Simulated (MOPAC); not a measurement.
# How the settings of MOPAC move a run on PbS

Simulated with MOPAC 23.2.5. This is a test of settings. The cell began as a database structure and was relaxed with r2SCAN+rVV10 in plane waves (unnamed code). All runs are without spin polarisation.

It is orthorhombic, Cmcm (No. 63); conventional cell a = 4.127 Å, b = 11.739 Å, c = 4.260 Å, 25.80 Å³ an atom. Around Pb lie 5 S at 2.68–2.97 Å; around S lie 5 Pb at 2.68–2.97 Å.

The base run uses PM7 on a cluster of 32 atoms.

```
PM7 1SCF GRADIENTS AUX(PRECISION=6) THREADS=1
crystal as a cluster of 2x1x2 conventional cells

Pb 2.063748 1 7.368556 1 3.195332 1
Pb 2.063748 1 4.369996 1 1.065111 1
S 2.063748 1 10.051956 1 3.195332 1
S 2.063748 1 1.686595 1 1.065111 1
Pb 2.063748 1 7.368556 1 7.455774 1
Pb 2.063748 1 4.369996 1 5.325553 1
S 2.063748 1 10.051956 1 7.455774 1
S 2.063748 1 1.686595 1 5.325553 1
Pb 4.127497 1 1.499280 1 3.195332 1
Pb 4.127497 1 10.239271 1 1.065111 1
S 4.127497 1 4.182681 1 3.195332 1
S 4.127497 1 7.555871 1 1.065111 1
Pb 4.127497 1 1.499280 1 7.455774 1
Pb 4.127497 1 10.239271 1 5.325553 1
S 4.127497 1 4.182681 1 7.455774 1
S 4.127497 1 7.555871 1 5.325553 1
Pb 6.191245 1 7.368556 1 3.195332 1
Pb 6.191245 1 4.369996 1 1.065111 1
S 6.191245 1 10.051956 1 3.195332 1
S 6.191245 1 1.686595 1 1.065111 1
Pb 6.191245 1 7.368556 1 7.455774 1
Pb 6.191245 1 4.369996 1 5.325553 1
S 6.191245 1 10.051956 1 7.455774 1
S 6.191245 1 1.686595 1 5.325553 1
Pb 0.000000 1 1.499280 1 3.195332 1
Pb 0.000000 1 10.239271 1 1.065111 1
S 0.000000 1 4.182681 1 3.195332 1
S 0.000000 1 7.555871 1 1.065111 1
Pb 0.000000 1 1.499280 1 7.455774 1
Pb 0.000000 1 10.239271 1 5.325553 1
S 0.000000 1 4.182681 1 7.455774 1
S 0.000000 1 7.555871 1 5.325553 1
Tv 8.254994 1 0.000000 1 0.000000 1
Tv 0.000000 1 11.738551 1 0.000000 1
Tv 0.000000 1 0.000000 1 8.520885 1
```

Command: `mopac run.mop`. It took 5.9 s on 1 thread of Arm Neoverse N1, on a shared host, peak memory 0.022 GiB.

It converged with a gap of 6.87 eV. MOPAC's gap is a Hartree-Fock orbital gap, usually far wider than a measured one, and its energy is the heat of formation.

Each further run moved one setting: method (Hamiltonian); CUTOFP (reach of the lattice sums in Å); SCFCRT (SCF criterion); cluster (size of the cluster in conventional cells). Changes are from the base run, which isn't itself converged in every setting; energies of another Hamiltonian, functional, basis or charge aren't compared.

```
                          setting  how it ended  gap change (eV)  energy change (meV/atom)  time (s)
                method = PM6-D3H4     converged            -2.76                         –       7.2
                     method = RM1       refused                –                         –      0.08
                   method = MNDOD       refused                –                         –      0.07
                      CUTOFP = 10     converged             0.08                     -36.3       3.2
  SCFCRT = 1e-2 (poor on purpose)     converged             0.00                       0.4       4.6
cluster = 1x1x1 (poor on purpose)       refused                –                         –      0.07
                  cluster = 3x2x3     converged             0.10                     -64.6       120
```

With method = RM1 nothing was computed: the Hamiltonian has no parameters for an element here. With method = MNDOD nothing was computed: the Hamiltonian has no parameters for an element here. SCFCRT = 1e-2 changes nothing that matters here. With cluster = 1x1x1 nothing was computed: the program refuses so small a cluster.

The end of the log, shortened, for method = RM1:

```
    NO.       ATOM           X           Y           Z
  S: (RM1): G.B. ROCHA, R.O. FREIRE, A.M.SIMAS, J.J.P. STEWART, J. COMP. CHEM. 27, 1101 (2006)
 DATA ARE NOT AVAILABLE FOR ELEMENT NO. 82
          SOME ELEMENTS HAVE BEEN SPECIFIED FOR WHICH
          NO PARAMETERS ARE AVAILABLE.  CALCULATION STOPPED.
          Parameters for some elements are missing
           Empirical Formula: Pb16 S16  =    32 atoms
 *     Error and normal termination messages reported in this calculation     *
 * Parameters for some elements are missing                                   *
 * JOB ENDED NORMALLY                                                         *
 TOTAL JOB TIME:             0.01 SECONDS
 == MOPAC DONE ==
```

Spin-orbit coupling is left out; in compounds of Pb, Bi, Tl or Hg it can lower a gap by up to about 1 eV, split its edges or invert the bands.
